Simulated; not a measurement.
This script for a relaxation of cell and ions of AlCo, space group Pm-3m with the Python package of the program (0.2.0) holds a mistake.

`alco.py`:
```python
import itertools

import dft as az
from ase import Atoms
from ase.data import atomic_numbers
from ase.neighborlist import neighbor_list
import matplotlib.pyplot as plt
import numpy as np
import spglib

XC = "pbe"
FILLING = "gaussian"
SMEARING_WIDTH = 0.05
FORCE_TOL = 0.01

def edges_and_angles(cell):
    cell = np.asarray(cell)
    a, b, c = np.linalg.norm(cell, axis=1)
    cosines = cell[1] @ cell[2] / (b * c), cell[0] @ cell[2] / (a * c), cell[0] @ cell[1] / (a * b)
    return (a, b, c, *np.degrees(np.arccos(cosines)))


def main() -> None:
    cell = (
        az.Lattice.from_parameters(2.819403, 2.819403, 2.819403, alpha=90.0, beta=90.0, gamma=90.0)
        .atom("Al", (0.0, 0.0, 0.0))
        .atom("Co", (0.5, 0.5, 0.5))
        .moments(Co=2.5)
    )

    base = (
        cell.calculation()
        .functional(XC)
        .pseudopotentials("paw")
        .basis(31 * az.RY)
        .kpoints(11)
        .occupations(FILLING, width=SMEARING_WIDTH)
        .spin(az.SpinTreatment.COLLINEAR)
        .relax(force_tolerance=FORCE_TOL, max_steps=30, fix_cell=["c/a", "angles"])
        .density()
    )
    steps = []


    def collect(event):
        if event["event"] == "relax_step":
            steps.append(event["data"])


    result = base.session().plan().execute(on_event=collect)
    summary = result.report
    print("step   energy (eV)     max comp. (eV/A)   P (GPa)  SCF")
    for s in steps:
        print(f"{s['step']:4d} {s['lagrangian_ev']:15.5f} {s['allowed_force_max_ev_ang']:12.4f} {s['pressure_gpa']:10.3f} {s['n_scf']:5d}")

    first, last = steps[0], steps[-1]
    symbols = [site.symbol for site in result.lattice.sites]
    print(f"energy gained {first['lagrangian_ev'] - last['lagrangian_ev']:.4f} eV in {len(steps) - 1} steps")
    for label, vectors in (("before", first["cell_ang"]), ("after", result.lattice.cell_ang)):
        print(label, "a b c (A) {:.4f} {:.4f} {:.4f}  angles {:.2f} {:.2f} {:.2f}".format(*edges_and_angles(vectors)), f" V = {abs(np.linalg.det(vectors)):.3f} A^3")
    print("final stress xx yy zz (GPa, compression positive):", np.round(np.diag(summary["stress_gpa"]), 3) + 0.0)

    print("relaxed fractional positions")
    for site in result.lattice.sites:
        print(f"  {site.symbol:2s}", " ".join(f"{v % 1:8.5f}" for v in np.round(site.position_frac, 5)))

    final = Atoms(symbols, positions=last["positions_ang"], cell=result.lattice.cell_ang, pbc=True)
    i, j, d = neighbor_list("ijd", final, 4.5)
    print("neighbours within 1.15 times the shortest distance of each atom (A)")
    for atom in range(len(final)):
        near = [m for m in np.argsort(d) if i[m] == atom]
        shell = [m for m in near if d[m] < 1.15 * d[near[0]]]
        print(f"{symbols[atom]}{atom} ({len(shell)}):", ", ".join(f"{symbols[j[m]]} {d[m]:.3f}" for m in shell))

    fractions = [site.position_frac for site in result.lattice.sites]
    numbers = [atomic_numbers[s] for s in symbols]
    for tolerance in (1e-3, 1e-2, 1e-1):
        print(f"space group at {tolerance} A:", spglib.get_spacegroup((result.lattice.cell_ang, fractions, numbers), symprec=tolerance))

    fig, (top, bottom) = plt.subplots(2, 1, sharex=True, figsize=(4.5, 4))
    top.plot([s["lagrangian_ev"] - last["lagrangian_ev"] for s in steps], "o-")
    top.set_ylabel("E - E(final) (eV)")
    bottom.semilogy([max(s["allowed_force_max_ev_ang"], 1e-6) for s in steps], "s-")
    bottom.set(xlabel="step", ylabel="largest force (eV/A)")
    fig.tight_layout()
    fig.savefig("relax.png", dpi=100)

    n_atoms = len(summary["lattice"]["sites"])
    print("F =", round(summary["free_energy_ev"], 4), "eV for", n_atoms, "atoms")
    print("E(sigma -> 0) =", round(summary["energy_sigma0_ev"], 4), "eV, TS =", round(summary["entropy_ts_ev"], 5), "eV")
    print("closed by", summary["closed_by"], "after", summary["n_iterations"], "iterations")

    rho = result.density()
    total = sum(channel.density_e_per_ang3 for channel in rho.channels[:2])
    grid_cell = np.asarray(rho.fft_grid_basis) @ result.lattice.cell_ang
    mesh = np.stack(np.meshgrid(*[np.arange(n) / n for n in rho.dims], indexing="ij"), axis=-1)
    for site in result.lattice.sites:
        offset = mesh - site.position_ang @ np.linalg.inv(grid_cell)
        offset -= offset.round()
        distance = np.min([np.linalg.norm((offset + shift) @ grid_cell, axis=-1) for shift in itertools.product((-1, 0, 1), repeat=3)], axis=0)
        inside = [total[distance < radius].sum() * rho.cell_volume_ang3 / total.size for radius in (0.8, 1.0, 1.2)]
        print(site.symbol, "electrons within 0.8, 1.0, 1.2 A:", np.round(inside, 2))


if __name__ == "__main__":
    main()
```

```console
$ python alco.py
Traceback (most recent call last):
  File "alco.py", line 106, in <module>
    main()
    ~~~~^^
  File "alco.py", line 35, in main
    .basis(31 * az.RY)
                ^^^^^
  ...
dft.errors.NameNotExported: module 'dft' has no attribute 'RY'. Did you mean: 'Ry'?
$ echo $?
1
```
(Library frames cut from the traceback.)

What is wrong, and how is it mended?

The fault: the package has no unit of that spelling. The change:

```diff
--- before
+++ after
@@ -34,3 +34,3 @@
         .pseudopotentials("paw")
-        .basis(31 * az.RY)
+        .basis(31 * az.Ry)
         .kpoints(11)
```

After the fix:

Output of `python alco.py`:
```text
DeckWarning: crystal.symmetry: narrowed to the stabiliser of the fixed cell quantities (relax.cell.fix) — unitary ops 48 → 16. The narrowing is safe, since a smaller group never makes results wrong: the run goes on under it, on as many k-points as the [...]
RunWarning: the starting moments were not kept: the SCF closed with an absolute magnetisation of 1.2e-6 μB, where they sum to 2.5 μB in size (1 site). That is at most 0.1 of that sum. Measured as dr2_m measures the in/out step, that magnetisation stands [...]
step   energy (eV)     max comp. (eV/A)   P (GPa)  SCF
   1     -5664.82058       0.0000      6.607    14
   2     -5664.83273       0.0000      2.856    10
   3     -5664.83559       0.0000      0.141    10
   4     -5664.83558       0.0000      0.004     8
   5     -5664.83622       0.0000      0.053    11
   6     -5664.83622       0.0000      0.001     8
   7     -5664.83622       0.0000      0.001     6
energy gained 0.0156 eV in 6 steps
before a b c (A) 2.8194 2.8194 2.8194  angles 90.00 90.00 90.00  V = 22.412 A^3
after a b c (A) 2.8518 2.8518 2.8518  angles 90.00 90.00 90.00  V = 23.193 A^3
final stress xx yy zz (GPa, compression positive): [0.001 0.001 0.001]
relaxed fractional positions
  Al  0.00000  0.00000  0.00000
  Co  0.50000  0.50000  0.50000
neighbours within 1.15 times the shortest distance of each atom (A)
Al0 (8): Co 2.470, Co 2.470, Co 2.470, Co 2.470, Co 2.470, Co 2.470, Co 2.470, Co 2.470
Co1 (8): Al 2.470, Al 2.470, Al 2.470, Al 2.470, Al 2.470, Al 2.470, Al 2.470, Al 2.470
space group at 0.001 A: Pm-3m (221)
space group at 0.01 A: Pm-3m (221)
space group at 0.1 A: Pm-3m (221)
F = -5664.8362 eV for 2 atoms
E(sigma -> 0) = -5664.8353 eV, TS = 0.00186 eV
closed by deck_thresholds after 6 iterations
Al electrons within 0.8, 1.0, 1.2 A: [0.31 0.78 1.6 ]
Co electrons within 0.8, 1.0, 1.2 A: [13.68 15.   16.14]
```
(Warnings from the package without file and line, shortened, repeats left out.)

Absolute energies stand on the zero of these potentials, so only differences at equal settings mean something. A total without «per atom» is that of the cell as typed. The SCF didn't keep the moments it started from (some shrank, vanished or turned); what is printed is the state reached. Forces vanish by symmetry, so the ions can't move, and the end may be a saddle. For a metal this k-point mesh is coarse: on a finer one energies can move by several to tens of meV an atom and pressures by half a GPa or more, differences at one mesh by less. Energies along a relaxation are free energies. Rows at an unchanged volume are solved on a plane-wave basis chosen afresh for that cell, so the energy jumps there and such rows are no steps of the walk. Grid values close to the nuclei reflect the PAW or pseudopotential construction, not the all-electron fields. The structure comes from a database of computed cells and needn't be a stable or known phase. It ran for 36 s on 1 thread of Arm Neoverse V2, on a shared host, peak memory 0.49 GiB.
